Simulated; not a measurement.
# Cs2InAgCl6 (Fm-3m): further runs

The runs below take Cs2InAgCl6 through relaxation of cell and atoms, with PBEsol+D3(BJ), LDA.

Everything below comes from runs of the program. Logs are shortened: lines on timing, memory, paths and dates and some standing lists are left out, and cuts for length are marked.

### 1 The crystal as given

Symmetry: Fm-3m, No. 225, cubic system. The conventional cell has a = 10.469 Å, b = 10.469 Å, c = 10.469 Å, α = 90.00°, β = 90.00°, γ = 90.00°. Cs (site symmetry -43m) has 12 Cl at 3.70 Å as nearest neighbours. Around In (site symmetry m-3m) lie 6 Cl at 2.51 Å. Around Ag (site symmetry m-3m) lie 6 Cl at 2.72 Å. Cl (site symmetry 4mm) has 1 In at 2.51 Å and 1 Ag at 2.72 Å as nearest neighbours.

### 2 Relaxation of cell and atoms, PBEsol+D3(BJ)

input.yaml

```yaml
crystal:
  lattice:
    - [0.0, 5.2345, 5.2345]
    - [5.2345, 0.0, 5.2345]
    - [5.2345, 5.2345, 0.0]
  atoms:
    - { symbol: Cs, position: [0.75, 0.75, 0.75] }
    - { symbol: Cs, position: [0.25, 0.25, 0.25] }
    - { symbol: In, position: [0.0, 0.0, 0.0] }
    - { symbol: Ag, position: [0.5, 0.5, 0.5] }
    - { symbol: Cl, position: [0.76021, 0.76021, 0.23979] }
    - { symbol: Cl, position: [0.23979, 0.23979, 0.76021] }
    - { symbol: Cl, position: [0.76021, 0.23979, 0.76021] }
    - { symbol: Cl, position: [0.23979, 0.76021, 0.76021] }
    - { symbol: Cl, position: [0.23979, 0.76021, 0.23979] }
    - { symbol: Cl, position: [0.76021, 0.23979, 0.23979] }
hamiltonian:
  xc: pbesol
  pseudopotentials: { kind: paw }
  dispersion: d3bj
kpoints:
  mp_grid: { grid: [4, 4, 4] }
scf:
  occupations: { method: fermi_dirac, width: 0.05 }
output:
  forces: true
  stress: true
  eigenvalues: true
  write_density: true
  write_potential: true
  elf: true
  volumetric_format: npy
relax:
  f_tol: 0.01
  max_steps: 40
  cell: { stress_tol: 0.05 }
```

Potentials or basis: built-in PAW.

Run with:

```sh
> dft run input.yaml --threads 4 --pin off --max-ram 11264MiB --backend cpu --events-out ev --progress --plain --runs-dir out
```

What it wrote:

```text
Warning: RAYON_NUM_THREADS=4 ignored (pool sized by the plan → 4); use --threads N
Engine: dft, x86_64-unknown-linux-gnu
Pseudopotentials: kind: paw
Pseudopotential: Cs, paw, valence charge 9, recommended cutoff 420 eV (normal), Cs.paw
Pseudopotential: In, paw, valence charge 13, recommended cutoff 420 eV (normal), In.paw
Pseudopotential: Ag, paw, valence charge 19, recommended cutoff 420 eV (normal), Ag.paw
Pseudopotential: Cl, paw, valence charge 7, recommended cutoff 420 eV (normal), Cl.paw
Functional definition: PBEsol
  exchange = pbesol_x
  correlation = pbesol_c
Crystal: 10 atoms, lattice volume = 286.850 Å³
Basis set: ecut = 420 eV, 5601 PW (Γ), exchange–correlation on 100×100×100 points (8 copies of the dense FFT grid, shifted against one another)
Bands: 56, of which v1, the nominal top of the filled ones, is band 46 counted from 1 (45 counted from 0)
Symmetry: 48 space group operations
Space group: Fm-3m (ITA 225), of the structure as read, at distance tolerance 6.6e-5 Å
k-points: 8 of 64
Non-local potential: Cs, projectors of the file, l = 0: 3, l = 1: 2, l = 2: 2, l = 3: 2
Non-local potential: In, projectors of the file, l = 0: 2, l = 1: 2, l = 2: 2, l = 3: 2
Non-local potential: Ag, projectors of the file, l = 0: 3, l = 1: 2, l = 2: 2, l = 3: 1
Non-local potential: Cl, projectors of the file, l = 0: 2, l = 1: 2, l = 2: 2
PAW form: soft (Blöchl's): semilocal exchange-correlation on the pseudo side does not see the compensation charge
PAW frozen core: Cs, regenerated for the run's functional, and the local potential with it (the file was generated under x = pbe(κ = 0.804, μ = 0.2195149727645171), c = pbe(β = 0.06672455060314922))
PAW frozen core: In, regenerated for the run's functional, and the local potential with it (the file was generated under x = pbe(κ = 0.804, μ = 0.2195149727645171), c = pbe(β = 0.06672455060314922))
PAW frozen core: Ag, regenerated for the run's functional, and the local potential with it (the file was generated under x = pbe(κ = 0.804, μ = 0.2195149727645171), c = pbe(β = 0.06672455060314922))
PAW frozen core: Cl, regenerated for the run's functional, and the local potential with it (the file was generated under x = pbe(κ = 0.804, μ = 0.2195149727645171), c = pbe(β = 0.06672455060314922))
[... 90 lines left out ...]
  atom   2  Cs     0.00000000     0.00000000     0.00000000
  atom   3  In     0.00000000    -0.00000000     0.00000000
  atom   4  Ag    -0.00000000     0.00000000     0.00000000
  atom   5  Cl    -0.00000000     0.00000000    -0.00224628
  atom   6  Cl     0.00000000     0.00000000     0.00224628
  atom   7  Cl     0.00000000    -0.00224628     0.00000000
  atom   8  Cl    -0.00224628    -0.00000000    -0.00000000
  atom   9  Cl     0.00000000     0.00224628    -0.00000000
  atom  10  Cl     0.00224628     0.00000000     0.00000000
  max |Σ_I F_I| component: 8.24e-18 eV/Å
--- Stress (GPa, compression-positive) ---
       -0.003255      -0.000000      -0.000000
       -0.000000      -0.003255       0.000000
       -0.000000       0.000000      -0.003255
  P = ⅓ Tr σ = -0.0033 GPa (-0.033 kbar)
--- Band table (eV; the first three rows and the last of 8) ---
  k-point 0: bands = ["-84.7101", "-48.2662", "-48.2662", "-48.2662", "-14.8197", "-14.7904", "-9.8221", "-9.8221", "-9.7676", "-9.1643", "-9.1643", "-9.1643", "-8.7696", "-8.7696", "-8.7696", "-7.9670", "-7.9670", "-1.9346", "-1.9346", "-1.9346", "-1.7552", "-1.7552", "-1.7552", "-1.5931", "1.0073", "1.0073", "1.0073", "1.3600", "1.3600", "1.9031", "1.9031", "1.9031", "3.0969", "3.0969", "3.0969", "3.3374", "3.3374", "3.3374", "3.4642", "3.4642", "3.4642", "3.7908", "3.7908", "3.7908", "5.0206", "5.0206", "5.7706", "9.8585", "9.8585", "9.8585", "9.9530", "10.1109", "10.1109", "11.3696", "11.3696", "11.3696"]
  k-point 1: bands = ["-84.7101", "-48.2662", "-48.2662", "-48.2662", "-14.8142", "-14.7936", "-9.8322", "-9.8322", "-9.7139", "-9.2571", "-9.1443", "-9.1443", "-8.7695", "-8.7695", "-8.7693", "-7.9837", "-7.9837", "-1.8748", "-1.8748", "-1.7947", "-1.7420", "-1.7420", "-1.6676", "-1.3429", "0.6088", "0.7339", "0.7339", "1.8087", "1.8425", "1.8425", "1.9326", "1.9326", "2.7616", "2.8221", "2.8221", "3.1849", "3.3712", "3.3712", "3.3964", "3.5111", "3.5111", "3.6030", "3.6030", "3.6813", "4.6759", "4.6759", "6.5664", "9.6446", "10.5050", "10.5448", "10.5448", "10.5875", "10.5875", "11.5229", "11.7450", "11.7450"]
  k-point 2: bands = ["-84.7101", "-48.2662", "-48.2662", "-48.2662", "-14.8028", "-14.8027", "-9.8419", "-9.8419", "-9.6251", "-9.3843", "-9.1243", "-9.1243", "-8.7694", "-8.7694", "-8.7689", "-8.0007", "-8.0007", "-1.7760", "-1.7760", "-1.7660", "-1.7660", "-1.6086", "-1.6031", "-0.9805", "0.1277", "0.5958", "0.5958", "1.7694", "1.9509", "1.9509", "2.1897", "2.3728", "2.3728", "2.6465", "2.6465", "3.0384", "3.0384", "3.3518", "3.3630", "3.4820", "3.5079", "3.5079", "3.5566", "3.5566", "4.3816", "4.3816", "7.5794", "8.8845", "11.1897", "11.2518", "11.2518", "11.3299", "11.3724", "11.3724", "12.2022", "12.2022"]
  k-point 7: bands = ["-84.7101", "-48.2662", "-48.2662", "-48.2662", "-14.8020", "-14.8020", "-9.9054", "-9.8350", "-9.6062", "-9.2181", "-9.1752", "-9.1752", "-8.7692", "-8.7691", "-8.7691", "-8.0845", "-7.9873", "-1.7073", "-1.7073", "-1.6911", "-1.6881", "-1.6225", "-1.6224", "-1.0584", "0.4012", "1.1121", "1.1121", "1.3156", "1.7158", "1.7158", "1.8840", "2.0239", "2.6112", "2.6112", "2.7678", "2.8712", "2.8834", "2.8834", "2.9317", "3.3459", "3.3459", "3.6693", "3.6693", "3.7887", "3.9759", "4.5232", "8.5275", "9.9385", "11.5675", "11.5675", "11.9129", "11.9129", "12.0166", "12.0166", "12.1057", "12.1625"]
--- Relaxed structure (4 steps of the walk, 4 accepted, 1 SCFs on fresh bases) ---
  F+E_penalty+E_count = -30600.24574188 eV   max|allowed force component| = 2.246e-3 eV/Å   (the final SCF, on the basis selected at the relaxed cell)
  cell:  # Å, volume = 269.4074 Å³
    - [-1.4012273090462863e-34, 5.126172270275081, 5.126172270275081]
    - [5.126172270275081, 1.8470723619246515e-34, 5.126172270275081]
    - [5.126172270275081, 5.126172270275081, 7.006136545231437e-35]
  atoms:
    - { symbol: Cs, position: [0.7500000000000001, 0.7500000000000001, 0.7500000000000001] }
    - { symbol: Cs, position: [0.25000000000000006, 0.25000000000000006, 0.25000000000000006] }
    - { symbol: In, position: [-3.9146854637455343e-19, -1.5948718556000445e-19, 2.8790543886805754e-19] }
    - { symbol: Ag, position: [0.5000000000000001, 0.5000000000000001, 0.5000000000000001] }
    - { symbol: Cl, position: [0.7550196109803194, 0.7550196109803194, 0.24498038901968078] }
    - { symbol: Cl, position: [0.24498038901968078, 0.24498038901968078, 0.7550196109803194] }
    - { symbol: Cl, position: [0.7550196109803194, 0.24498038901968078, 0.7550196109803194] }
    - { symbol: Cl, position: [0.24498038901968078, 0.7550196109803194, 0.7550196109803194] }
    - { symbol: Cl, position: [0.24498038901968078, 0.7550196109803194, 0.24498038901968078] }
    - { symbol: Cl, position: [0.7550196109803194, 0.24498038901968078, 0.24498038901968078] }
```

It took 16 s on 4 threads of AMD EPYC 7R43 (Zen 3), shared host; peak memory 0.9 GiB.

Results:

- Free energy: -30600.2457 eV
- Relaxed volume: 26.94 Å³/atom
- Relaxed cell: a = 7.250 Å, b = 7.250 Å, c = 7.250 Å, α = 60.00°, β = 60.00°, γ = 60.00°
- Space group after relaxing (to 0.05 Å): Fm-3m (No. 225)
- Energy gained by relaxing: 14.6 meV/atom
- Ionic steps: 5
- Pressure after relaxing: 0.0 GPa
- Band gap on the k mesh: 0.75 eV, direct

Forces in eV/Å, atoms in the order of the input:
```
Cs   0.000  0.000  0.000
Cs   0.000  0.000  0.000
In   0.000  0.000  0.000
Ag   0.000  0.000  0.000
Cl   0.000  0.000 -0.002
Cl   0.000  0.000  0.002
Cl   0.000 -0.002  0.000
Cl  -0.002  0.000  0.000
Cl   0.000  0.002  0.000
Cl   0.002  0.000  0.000
```

The path:
```tsv
step	energy change (eV)	largest force (eV/Å)	volume (Å³)
1	0.0000	0.3232	286.85
2	-0.1409	0.0917	272.35
3	-0.1472	0.0043	268.96
4	-0.1473	0.0020	269.41
5	-0.1459	0.0022	269.41
```

Final structure:
```xyz
10
Lattice="0.0000 5.1262 5.1262 5.1262 0.0000 5.1262 5.1262 5.1262 0.0000" Properties=species:S:1:pos:R:3 pbc="T T T"
Cs    7.6893    7.6893    7.6893
Cs    2.5631    2.5631    2.5631
In    0.0000    0.0000    0.0000
Ag    5.1262    5.1262    5.1262
Cl    5.1262    5.1262    7.7407
Cl    5.1262    5.1262    2.5116
Cl    5.1262    7.7407    5.1262
Cl    7.7407    5.1262    5.1262
Cl    5.1262    2.5116    5.1262
Cl    2.5116    5.1262    5.1262
```

Caveat: the plane-wave basis is chosen anew once the cell has moved, so the energies of steps on either side of that aren't comparable; spin-orbit coupling is left out, which moves the levels of the heavy elements; the PAW data sets come from PBE, with cores solved anew for the run's functional, which leaves a small shift of forces and pressure.

### 3 Relaxation of cell and atoms, LDA, target pressure 10 GPa, at which the enthalpy is minimised

input.yaml, as its differences from that of step 2:

```diff
@@ -17,5 +17,4 @@
 hamiltonian:
-  xc: pbesol
+  xc: lda
   pseudopotentials: { kind: paw }
-  dispersion: d3bj
 kpoints:
@@ -28,6 +27,2 @@
   eigenvalues: true
-  write_density: true
-  write_potential: true
-  elf: true
-  volumetric_format: npy
 relax:
@@ -35,2 +30,2 @@
   max_steps: 40
-  cell: { stress_tol: 0.05 }
+  cell: { stress_tol: 0.05, p_target: 10.0 }
```

Potentials or basis: built-in PAW.

Run with:

```sh
> dft run input.yaml --threads 4 --pin off --max-ram 11264MiB --backend cpu --events-out ev --progress --plain --runs-dir out
```

It took 6.4 s on 4 threads of AMD EPYC 9R45 (Zen 5), shared host; peak memory 0.85 GiB.

The run converged. Its results:

* Free energy: -30202.5014 eV
* Relaxed volume: 22.57 Å³/atom
* Relaxed cell: a = 6.834 Å, b = 6.834 Å, c = 6.834 Å, α = 60.00°, β = 60.00°, γ = 60.00°
* Space group after relaxing (to 0.05 Å): Fm-3m (No. 225)
* Energy change on relaxing (the enthalpy is what falls): +80.4 meV/atom
* Ionic steps: 7
* Pressure after relaxing: 10.0 GPa
* Largest force after relaxing: 0.003 eV/Å
* Band gap on the k mesh: 0.59 eV, direct

Forces in eV/Å, atoms in the order of the input:
```
Cs   0.000  0.000  0.000
Cs   0.000  0.000  0.000
In   0.000  0.000  0.000
Ag   0.000  0.000  0.000
Cl   0.000  0.000 -0.003
Cl   0.000  0.000  0.003
Cl   0.000 -0.003  0.000
Cl  -0.003  0.000  0.000
Cl   0.000  0.003  0.000
Cl   0.003  0.000  0.000
```

Step by step:
```tsv
step	energy change (eV)	largest force (eV/Å)	volume (Å³)
1	0.0000	0.3125	286.85
2	-0.0502	0.3393	247.83
3	1.9374	0.8466	212.59
4	0.6583	0.1968	228.16
5	0.7878	0.0647	225.88
6	0.8000	0.0019	225.68
7	0.8041	0.0030	225.68
```

Final structure:
```
CELL_PARAMETERS angstrom
0.00000 4.83230 4.83230
4.83230 0.00000 4.83230
4.83230 4.83230 0.00000
ATOMIC_POSITIONS crystal
Cs 0.75000 0.75000 0.75000
Cs 0.25000 0.25000 0.25000
In 0.00000 0.00000 0.00000
Ag 0.50000 0.50000 0.50000
Cl 0.75147 0.75147 0.24853
Cl 0.24853 0.24853 0.75147
Cl 0.75147 0.24853 0.75147
Cl 0.24853 0.75147 0.75147
Cl 0.24853 0.75147 0.24853
Cl 0.75147 0.24853 0.24853
```

Levels at points of the mesh, in eV from the valence-band top:
```
             k point  band 44  band 45  band 46  band 47  band 48  band 49
  (0.00, 0.00, 0.00)    -1.87     0.00     0.00     0.59     4.04     4.04
 (0.00, 0.00, -0.50)    -2.11    -0.92    -0.92     2.56     3.92     5.50
(0.00, -0.50, -0.50)    -1.84    -1.84    -0.01     3.98     5.84     5.88
```

Caveat: the volume moved by over 15 %; the plane-wave basis is chosen anew once the cell has moved, so the energies of steps on either side of that aren't comparable; spin-orbit coupling is left out, which moves the levels of the heavy elements; the PAW data sets come from PBE, with cores solved anew for the run's functional, which leaves a small shift of forces and pressure.
